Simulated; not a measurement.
**Nb3Si (Pm-3m): zero-pressure volume and bulk modulus with RPBE**

An exercise on one series of results from a longer session: the logs are not shown, and one member is left open.

Program: an electronic-structure code. Level of theory: DFT RPBE, scalar-relativistic, plane waves, PAW. These are calculated values, not measurements.

1 further run of the same task is left out (it didn't finish). Runs told in other sessions of the task aren't counted.

## The starting structure

It takes space group Pm-3m (No. 221, cubic). The conventional cell has a = 4.220 Å, b = 4.220 Å, c = 4.220 Å, α = 90.00°, β = 90.00°, γ = 90.00°. Around Nb (site symmetry 4/mmm) lie 8 Nb at 2.98 Å and 4 Si at 2.98 Å. Si (site symmetry m-3m) is surrounded by 12 Nb at 2.98 Å.

Structure file:

```cif
data_structure
_symmetry_space_group_name_H-M 'Pm-3m'
_symmetry_Int_Tables_number 221
_cell_length_a 4.2200
_cell_length_b 4.2200
_cell_length_c 4.2200
_cell_angle_alpha 90.000
_cell_angle_beta 90.000
_cell_angle_gamma 90.000
_cell_volume 75.15
loop_
_atom_site_label
_atom_site_type_symbol
_atom_site_symmetry_multiplicity
_atom_site_Wyckoff_symbol
_atom_site_fract_x
_atom_site_fract_y
_atom_site_fract_z
_atom_site_occupancy
Nb1 Nb 3 c 0.00000 0.50000 0.50000 1
Si1 Si 1 a 0.00000 0.00000 0.00000 1
```

At PBE, an earlier run found -15.48 GPa for this cell of 18.788 Å³/atom (6×6×6 mesh), a metal on this mesh. The cell is stretched at this level.

Set-up of the first run:

Input file input.yaml:

```yaml
crystal:
  lattice:
    - [4.2199991015, 0.0, 0.0]
    - [0.0, 4.2199991015, 0.0]
    - [0.0, 0.0, 4.2199991015]
  atoms:
    - { symbol: Nb, position: [0.0, 0.5, 0.5] }
    - { symbol: Nb, position: [0.5, 0.0, 0.5] }
    - { symbol: Nb, position: [0.5, 0.5, 0.0] }
    - { symbol: Si, position: [0.0, 0.0, 0.0] }
basis:
  ecutwfc: 420
  ecutrho_ratio: 4
kpoints:
  mp_grid: { grid: [6, 6, 6] }
hamiltonian:
  xc: rpbe
scf:
  occupations: { method: gaussian, width: 0.05 }
output:
  forces: true
  stress: true
  eigenvalues: true
```

Started as:

```sh
$ dft run input.yaml --threads 4 --pin off --max-ram 8192MiB --backend cpu --events-out ev --progress --plain --runs-dir out
```

Steps of the session up to this table: At the given cell; Stepping to 17.148 Å³/atom; Stepping to 17.126 Å³/atom; Volume × 0.98 of the new zero; Volume × 1.02 of the new zero; Volume × 0.96 of the new zero; Volume × 1.04 of the new zero.

One table of the session follows, with a row left open; its other results are not shown here.

It belongs to the step «Energy and pressure against volume». 

```
volume (Å³/atom)  energy (meV/atom)  pressure (GPa)
          16.441              15.77            7.57
          16.784               3.82            3.60
          17.126               0.00            0.00
          17.469                  ?               ?
          17.811              13.69           -6.20
```

Estimate the missing values for volume (Å³/atom) = 17.469.

Worked estimate for «energy (meV/atom)». A straight line through the neighbours (17.126, 0.00) and (17.811, 13.69) gives 0.00 + (13.69 − 0.00) × (17.469 − 17.126) / (17.811 − 17.126) = 6.85; a parabola fitted to 3 rows on both sides gives 3.30.

As computed: energy (meV/atom): 3.52; pressure (GPa): -3.26. In «energy (meV/atom)» the line misses by +3.33 and the parabola by -0.22.

Wall times with 4 atoms in the input, where recorded: RPBE single point (7 runs), 0.72 to 0.77 s each; PBE single point, 0.86 s. They ran on 4 threads of Arm Neoverse V1. This isn't a like-for-like benchmark. The hosts were shared, so the times are rough. The program was a development build.
